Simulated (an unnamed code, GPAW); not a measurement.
# Cd2TeSe with PBE in single-zeta orbitals from a Python script

These are simulated results from GPAW 26.7.0, not measurements. The cell began as a database structure and was relaxed with r2SCAN in plane waves (unnamed code). It may be hypothetical. All runs are without spin polarisation.

Space group R3m (No. 160), trigonal; a = 4.491 Å, c = 21.990 Å in the conventional setting, 32.00 Å³ an atom. Around Cd lie 1 Se at 2.65 Å and 3 Te at 2.80 Å; around Cd lie 3 Se at 2.71 Å and 1 Te at 2.84 Å; around Te lie 4 Cd at 2.80–2.84 Å; around Se lie 4 Cd at 2.65–2.71 Å.

The basis is minimal: single zeta, one radial function for each shell that the log's basis lists. It describes the filled bands fairly and the empty ones poorly.

The script, run.py:

```python
import json
from ase import Atoms
from gpaw import GPAW, PW, FermiDirac

atoms = Atoms(['Cd', 'Cd', 'Te', 'Se'],
              cell=[[2.245338, 1.296346, 7.330114], [-2.245338, 1.296346, 7.330114], [-0.0, -2.592693, 7.330114]],
              scaled_positions=[[0.005263, 0.005263, 0.005263], [0.494871, 0.494871, 0.494871], [0.623943, 0.623943, 0.623943], [0.125924, 0.125924, 0.125924]],
              pbc=True)
calc = GPAW(mode='lcao', basis='sz(dzp)', h=0.2, xc='PBE', kpts={'size': (4, 4, 4), 'gamma': True},
            occupations=FermiDirac(0.02), maxiter=100, legacy_gpaw=True, txt='gpaw.txt')
atoms.calc = calc
res = {'energy': atoms.get_potential_energy(force_consistent=True)}
res['electrons'] = calc.get_number_of_electrons()
res['k'] = calc.get_ibz_k_points().tolist()
res['levels'] = [calc.get_eigenvalues(kpt=i).tolist() for i in range(len(res['k']))]
points = [[0.0, 0.0, 0.0], [-0.5, -0.5, -0.5], [-0.5, -0.187518, -0.812482], [-0.187518, 0.187518, -0.5], [0.0, 0.0, -0.5], [0.0, 0.343759, -0.343759], [-0.343759, 0.0, -0.656241], [-0.5, 0.0, -0.5]]
bands = calc.fixed_density(kpts=points, symmetry='off', txt='bands.txt')
res['points'] = [bands.get_eigenvalues(kpt=i).tolist() for i in range(len(points))]
json.dump(res, open('results.json', 'w'))
print('free energy (eV):', round(res['energy'], 5))
```

Command: `python run.py`.

The log gpaw.txt, trimmed of paths, versions and times, then the last line on the terminal. An iter line gives the energy in eV and the logarithms of the changes of orbitals (plane waves alone) and density (c: converged):

```
___ ___ ___ _ _ _
 |   |   |_  | | | |

 | | | | | . | | | |

 |__ |  _|___|_____|  26.7.0
 |___|_|

Input parameters:
  basis: sz(dzp)
  h: 0.2
  kpts: {gamma: True,
         size: (4, 4, 4)}
  maxiter: 100
  mode: lcao
  occupations: {fixmagmom: False,
                name: fermi-dirac,
                width: 0.02}
  xc: PBE

System changes: positions, numbers, cell, pbc, initial_charges, initial_magmoms

Initialize ...

species:
  Cd:
    name:    Cadmium
    Z:       48.0
    valence: 12
    core:    36
    charge:  0.0  # [|e|]
    compensation charges:
      type: gauss
      rc: 0.38  # [Å]
      lmax: 2
    cutoffs:
      filter: 2.12  # [Å]
      core: 2.62  # [Å]
    projectors
    | kind |    occ | energy [eV] | rcut [Å] |

    |------|--------|-------------|----------|

    |   5s |  2.000 |      -5.655 |    1.191 |

    |   5p |  0.000 |      -1.186 |    1.228 |

    |   4d | 10.000 |     -11.739 |    1.164 |

    |    s |        |      21.556 |    1.191 |

    |    p |        |      26.026 |    1.228 |

    |    d |        |      15.473 |    1.164 |

    LCAO basis set for Cd:
      Name: sz(dzp)
      Number of radial functions: 3
      Number of spherical harmonics: 9
        l=0, rc=8.5781 Bohr: 5s-sz confined orbital
        l=1, rc=12.6406 Bohr: 5p-sz confined orbital
        l=2, rc=4.9062 Bohr: 4d-sz confined orbital
      Number of RI-basis functions 0

  Te:
    name:    Tellurium
    Z:       52.0
    valence: 6
    core:    46
    charge:  0.0  # [|e|]
    compensation charges:
      type: gauss
      rc: 0.36  # [Å]
      lmax: 2
    cutoffs:
      filter: 2.09  # [Å]
      core: 3.17  # [Å]
    projectors
    | kind |    occ | energy [eV] | rcut [Å] |

    |------|--------|-------------|----------|

    |   5s |  2.000 |     -15.089 |    1.180 |

    |   5p |  4.000 |      -5.955 |    1.196 |

    |    s |        |      12.123 |    1.180 |

    |    p |        |      21.256 |    1.196 |

    |    d |        |       0.000 |    1.238 |

    LCAO basis set for Te:
      Name: sz(dzp)
      Number of radial functions: 2
      Number of spherical harmonics: 4
        l=0, rc=6.2500 Bohr: 5s-sz confined orbital
        l=1, rc=8.0156 Bohr: 5p-sz confined orbital
      Number of RI-basis functions 0

  Se:
    name:    Selenium
    Z:       34.0
    valence: 6
    core:    28
    charge:  0.0  # [|e|]
    compensation charges:
      type: gauss
      rc: 0.27  # [Å]
      lmax: 2
    cutoffs:
      filter: 1.77  # [Å]
      core: 2.67  # [Å]
    projectors
    | kind |    occ | energy [eV] | rcut [Å] |

    |------|--------|-------------|----------|

    |   4s |  2.000 |     -17.277 |    0.847 |

    |   4p |  4.000 |      -6.512 |    1.005 |

    |    s |        |       9.935 |    0.847 |

    |    p |        |      20.699 |    1.005 |

    |    d |        |       0.000 |    0.847 |

    LCAO basis set for Se:
      Name: sz(dzp)
      Number of radial functions: 2
      Number of spherical harmonics: 4
        l=0, rc=5.7344 Bohr: 4s-sz confined orbital
        l=1, rc=7.2656 Bohr: 4p-sz confined orbital
      Number of RI-basis functions 0

Reference energy: -555240.452237  # eV

Spin-paired calculation

Convergence criteria:
 Maximum [total energy] change in last 3 cyles: 0.0005 eV / valence electron
 Maximum integral of absolute [dens]ity change: 0.0001 electrons / valence electron
 Maximum integral of absolute [eigenst]ate change: 4e-08 eV^2 / valence electron
 Maximum number of scf [iter]ations: 100
 (Square brackets indicate name in SCF output, whereas a 'c' in
 the SCF output indicates the quantity has converged.)

Symmetries present (total): 2

  ( 1  0  0)  ( 0  1  0)
  ( 0  1  0)  ( 1  0  0)
  ( 0  0  1)  ( 0  0  1)

64 k-points: 4 x 4 x 4 Monkhorst-Pack grid + [1/8,1/8,1/8]
24 k-points in the irreducible part of the Brillouin zone
       k-points in crystal coordinates                weights
   0:     0.00000000    0.00000000    0.00000000          1/64
   1:     0.00000000    0.00000000    0.25000000          2/64
   2:     0.00000000    0.00000000    0.50000000          1/64
   3:     0.25000000   -0.25000000    0.00000000          2/64
   4:     0.25000000   -0.25000000    0.25000000          4/64
   5:     0.25000000   -0.25000000    0.50000000          2/64
   6:     0.25000000    0.00000000   -0.25000000          4/64
   7:     0.25000000    0.00000000    0.00000000          4/64
   8:     0.25000000    0.00000000    0.25000000          4/64
   9:     0.25000000    0.00000000    0.50000000          4/64
          ...
  23:     0.50000000    0.50000000    0.50000000          1/64

Wave functions: LCAO
  Diagonalizer: Serial LAPACK
  Atomic Correction: dense with blas
  Data-type: complex

Occupation numbers: Fermi-Dirac:
  width: 0.0200  # eV

Eigensolver
   LCAO using direct dense diagonalizer

Densities:
  Coarse grid: 20*20*20 grid
  Fine grid: 40*40*40 grid
  Total Charge: 0.000000

Density mixing:
  Method: separate
  Backend: msr1
  Linear mixing parameter: 0.05
  old densities: 10
  Width of damping distribution: 1.1
  Damping of long wavelength oscillations: 20

Hamiltonian:
  XC and Coulomb potentials evaluated on a 40*40*40 grid
  Using the PBE Exchange-Correlation functional
  Interpolation: tri-quintic (5. degree polynomial)
  Poisson solver: FastPoissonSolver using
    Stencil: 12*3+1=37 point O(h^6) finite-difference Laplacian
    FFT axes: [np.int64(0), np.int64(1), np.int64(2)]
    FST axes: []

XC parameters: PBE with 2 nearest neighbor stencil

Total number of cores used: 1

Number of atoms: 4
Number of atomic orbitals: 26
Number of bands in calculation: 26
Number of valence electrons: 36
Bands to converge: occupied
Positions:
   0 Cd    -0.000000   -0.000000    0.115735    ( 0.0000,  0.0000,  0.0000)
   1 Cd    -0.000000   -0.000000   10.882383    ( 0.0000,  0.0000,  0.0000)
   2 Te    -0.000000   -0.000001   13.720720    ( 0.0000,  0.0000,  0.0000)
   3 Se     0.000000   -0.000000    2.769112    ( 0.0000,  0.0000,  0.0000)

Unit cell:
           periodic     x           y           z      points  spacing
  1. axis:    yes    2.245338    1.296346    7.330114    20     0.1915
  2. axis:    yes   -2.245338    1.296346    7.330114    20     0.1915
  3. axis:    yes   -0.000000   -2.592693    7.330114    20     0.1915

  Lengths:   7.775129   7.775129   7.775129
  Angles:   33.570417  33.570417  33.570420

Effective grid spacing dv^(1/3) = 0.2520

iter:   1    -6.259294        c
iter:   2    -6.233495        c -1.28
iter:   3    -6.078051        c -1.31
iter:   4    -6.074816        c -2.15
iter:   5    -6.074584c       c -2.95
iter:   6    -6.074561c       c -3.63
iter:   7    -6.074555c       c -3.89
iter:   8    -6.074555c       c -4.93c

Converged after 8 iterations.

Energy contributions relative to reference atoms: (reference = -555240.452237)

Kinetic:        +68.970805
Potential:      -61.760919
External:        +0.000000
XC:             -16.296135
Entropy (-ST):   -0.000009
Local:           +3.011698
SIC:             +0.000000
--------------------------
Free energy:     -6.074560
Extrapolated:    -6.074555

Showing only first 2 kpts
 Kpt  Band  Eigenvalues  Occupancy
  0    16      3.56197    1.99922
  0    17      3.56218    1.99922
  0    18      3.86144    0.00162
  0    19      5.98137    0.00000

  1    16      2.71235    2.00000
  1    17      2.93399    2.00000
  1    18      5.89499    0.00000
  1    19      7.40751    0.00000

Fermi level: 3.71903

Gap: 0.299 eV
Transition (v -> c):
  (s=0, k=0, n=17, [0.00, 0.00, 0.00]) -> (s=0, k=0, n=18, [0.00, 0.00, 0.00])
No difference between direct/indirect transitions

free energy (eV): -6.07456
```

The gap in the log is over the mesh alone; results.json adds the listed points. PBE in single-zeta orbitals gives a gap of 0.30 eV. On the same cell, plane-wave PBE (unnamed code, 6×6×6 k points and the special points) gives a gap of 0.20 eV and r2SCAN a gap of 0.64 eV; on shared hosts these took about 35 and 72 core-seconds on the 4-atom cell. Spin-orbit coupling, left out in all these runs, can cut or reorder the gap by tenths of an eV, up to about 1 eV with Pb or Bi.

No spin-orbit coupling is included; it can move band edges with weight on the heavy atoms by tenths of an eV.
